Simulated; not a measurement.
Runs of the program on CuI. It takes space group P4/nmm (No. 129, tetragonal). Conventional cell: a = 4.090 Å, b = 4.090 Å, c = 6.551 Å, α = 90.00°, β = 90.00°, γ = 90.00°. I (site symmetry 4mm) has 4 Cu at 2.65 Å as nearest neighbours. Around Cu (site symmetry -4m2) lie 4 I at 2.65 Å and 4 Cu at 2.89 Å. Measurements of this composition are mostly on another form, of space group No. 216.

| task | level | cell | cutoff (eV) | gap on the mesh (eV) | pressure (GPa) | largest force (eV/Å) |
| --- | --- | --- | --- | --- | --- | --- |
| relaxation of cell and atoms | PBEsol | relaxed to 30 GPa | - | (b) | 30.0 | - |
| relaxation of cell and atoms | PBEsol | relaxed to 5 GPa | - | 1.47 | 5.0 | - |
| band structure | PBEsol | as given | 255 | 1.49 | -1.7 | 0.23 |
| relaxation of cell and atoms | PBEsol | relaxed to 10 GPa | - | 1.49 | 10.0 | - |
| band structure | r2SCAN | as given | 255 | (a) | 0.2 | 0.01 |

Alike in all rows: potentials or basis all-electron LAPW, scalar-relativistic; no spin polarisation; k mesh 7 × 7 × 4; smearing fermi-dirac 0.05 eV; basis error allowed 0.002 eV/atom.

Q: Fill in the values left out.

A: (a) 2.09; (b) 0.83.

Caveats: spin-orbit coupling is left out, which moves the levels of the heavy elements; this functional lacks dispersion, which binds the layers, so the pressure and a relaxed spacing across them are unreliable (some runs); an odd mesh through Γ misses points on the zone boundary, where band edges often lie (some runs).

A k mesh can miss the band edges, and the runs leave out spin-orbit coupling on I.

Wall times with 4 atoms in the input: PBEsol band structure, 51 s; r2SCAN band structure, 56 s; PBEsol cell relaxation (3 runs), 1.8 to 2.5 min each. They ran on 2 threads of Arm Neoverse V1. Launch command of the longest: `dft run input.yaml --threads 2 --pin off --max-ram 8192MiB --backend cpu --events-out ev --progress --plain --runs-dir out`. Each time covers all that its run computed. The hosts were shared, and the program was a development build.
